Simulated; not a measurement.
The calculation used an electronic-structure code, DFT PBE+D3(BJ), scalar-relativistic, plane waves, PAW.

Structure of NiO₂:

```
CELL_PARAMETERS angstrom
2.43665 -1.40682 -0.00038
2.43665 1.40682 -0.00038
-1.60732 0.00000 4.48146
ATOMIC_POSITIONS crystal
Ni 0.00000 0.00000 0.00000
O 0.73597 0.73597 0.21012
O 0.26403 0.26403 0.78988
```

Cutoff 420 eV; k points 12×12×6 on the computed 3-atom cell (Γ-centred); Gaussian smearing, width 0.02 eV; no spin polarisation.

Levels along Γ–C | C2–Y2–Γ–M2–D | D2–A–Γ | L2–Γ–V2, in eV from a zero inside the gap, sorted by energy at each point. Points in fractions of the primitive reciprocal vectors: Γ (0.000 0.000 0.000), C (-0.344 0.344 0.000), C2 (-0.656 -0.344 0.000), Y2 (-0.500 -0.500 0.000), M2 (-0.500 -0.500 0.500), D (-0.688 -0.312 0.500), D2 (-0.312 0.312 0.500), A (0.000 0.000 0.500), L2 (-0.500 0.000 0.500), V2 (-0.500 0.000 0.000).
```csv
point,"k (1/Å, with 2π)",band 12,band 13,band 14,band 15,band 16,band 17
Γ,0.000,-1.54,-1.54,-1.08,-0.85,1.74,1.74
-,0.220,-1.69,-1.41,-0.98,-0.81,1.52,1.67
-,0.439,-1.83,-1.26,-0.84,-0.83,1.12,1.47
-,0.659,-1.91,-1.49,-1.02,-0.78,0.99,1.19
-,0.878,-2.09,-1.95,-1.36,-0.79,0.96,1.11
-,1.098,-2.75,-2.03,-1.61,-0.91,0.86,1.19
-,1.317,-3.25,-2.21,-1.46,-1.10,0.87,1.14
C,1.537,-3.13,-2.28,-1.31,-1.24,0.96,1.06
C2,1.537,-3.13,-2.28,-1.31,-1.24,0.96,1.06
-,1.636,-2.95,-2.26,-1.41,-1.19,1.02,1.07
-,1.736,-2.78,-2.22,-1.52,-1.19,1.08,1.14
-,1.835,-2.64,-2.18,-1.64,-1.24,1.14,1.25
-,1.935,-2.52,-2.15,-1.77,-1.33,1.19,1.41
-,2.034,-2.41,-2.14,-1.91,-1.45,1.23,1.55
-,2.134,-2.31,-2.15,-2.04,-1.55,1.25,1.66
Y2,2.233,-2.23,-2.16,-2.13,-1.59,1.25,1.70
-,2.429,-2.29,-2.06,-1.93,-1.51,1.21,1.68
-,2.624,-2.10,-1.77,-1.74,-1.32,1.09,1.61
-,2.820,-1.93,-1.43,-1.39,-1.13,0.96,1.54
-,3.016,-1.88,-1.26,-1.10,-0.86,0.96,1.53
-,3.212,-1.80,-1.29,-1.06,-0.71,1.22,1.60
-,3.407,-1.66,-1.44,-1.07,-0.78,1.58,1.69
Γ,3.603,-1.54,-1.54,-1.08,-0.85,1.74,1.74
-,3.790,-1.66,-1.44,-1.03,-0.80,1.57,1.69
-,3.978,-1.81,-1.28,-0.97,-0.73,1.17,1.60
-,4.165,-1.91,-1.24,-1.07,-0.74,0.78,1.52
-,4.352,-2.03,-1.40,-1.39,-0.89,0.67,1.50
-,4.540,-2.33,-1.70,-1.69,-1.15,0.76,1.53
-,4.727,-2.54,-2.04,-1.89,-1.40,0.89,1.58
M2,4.914,-2.45,-2.23,-2.09,-1.49,0.94,1.59
-,5.034,-2.58,-2.10,-2.09,-1.42,0.94,1.54
-,5.155,-2.77,-2.10,-1.91,-1.29,0.96,1.40
-,5.275,-2.97,-2.14,-1.73,-1.18,0.98,1.22
-,5.395,-3.17,-2.19,-1.56,-1.13,1.01,1.07
-,5.515,-3.31,-2.24,-1.42,-1.16,0.97,1.04
-,5.636,-3.25,-2.27,-1.30,-1.25,0.94,1.06
D,5.756,-3.05,-2.27,-1.38,-1.19,0.95,1.09
D2,5.756,-3.05,-2.27,-1.38,-1.19,0.95,1.09
-,5.955,-2.64,-2.12,-1.60,-1.03,0.94,1.13
-,6.153,-2.18,-1.99,-1.50,-0.95,0.84,1.19
-,6.352,-1.99,-1.74,-1.05,-1.02,0.70,1.29
-,6.551,-1.95,-1.58,-1.19,-0.66,0.76,1.44
-,6.750,-1.93,-1.88,-1.29,-0.48,1.13,1.60
-,6.948,-2.35,-1.74,-1.48,-0.51,1.58,1.73
A,7.147,-2.55,-1.61,-1.61,-0.59,1.77,1.77
-,7.247,-2.48,-1.61,-1.60,-0.59,1.77,1.77
-,7.348,-2.28,-1.60,-1.59,-0.60,1.76,1.77
-,7.448,-2.01,-1.58,-1.58,-0.62,1.76,1.76
-,7.548,-1.71,-1.57,-1.57,-0.65,1.75,1.75
-,7.648,-1.55,-1.55,-1.43,-0.71,1.74,1.74
-,7.748,-1.55,-1.54,-1.20,-0.79,1.74,1.74
Γ,7.848,-1.54,-1.54,-1.08,-0.85,1.74,1.74
L2,7.848,-2.23,-2.16,-2.12,-1.59,1.25,1.70
-,8.044,-2.29,-2.06,-1.92,-1.51,1.21,1.67
-,8.240,-2.10,-1.77,-1.74,-1.32,1.09,1.61
-,8.436,-1.93,-1.43,-1.40,-1.13,0.96,1.54
-,8.632,-1.88,-1.26,-1.11,-0.86,0.96,1.53
-,8.828,-1.80,-1.29,-1.06,-0.71,1.22,1.60
-,9.024,-1.66,-1.44,-1.07,-0.78,1.58,1.69
Γ,9.220,-1.54,-1.54,-1.08,-0.85,1.74,1.74
-,9.408,-1.66,-1.44,-1.03,-0.80,1.57,1.70
-,9.595,-1.81,-1.28,-0.97,-0.74,1.17,1.60
-,9.782,-1.91,-1.24,-1.06,-0.75,0.79,1.52
-,9.969,-2.04,-1.40,-1.39,-0.90,0.68,1.50
-,10.156,-2.33,-1.70,-1.69,-1.15,0.77,1.53
-,10.343,-2.55,-2.04,-1.89,-1.40,0.89,1.58
V2,10.530,-2.47,-2.23,-2.09,-1.49,0.94,1.59
```

A ferromagnetic start lost its moments in a first run, so spin was left out; other magnetic orders weren't tried.

Cost: a run of the PBE+D3(BJ) single point behind this (3 atoms in its input) took 42 s on one thread of Arm Neoverse V2, with a peak memory of 0.52 GiB. Launch command: `dft run input.yaml --threads 1 --pin off --max-ram 2560MiB --backend cpu --events-out ev --progress --plain --runs-dir out`. The host was shared, and the program was a development build.
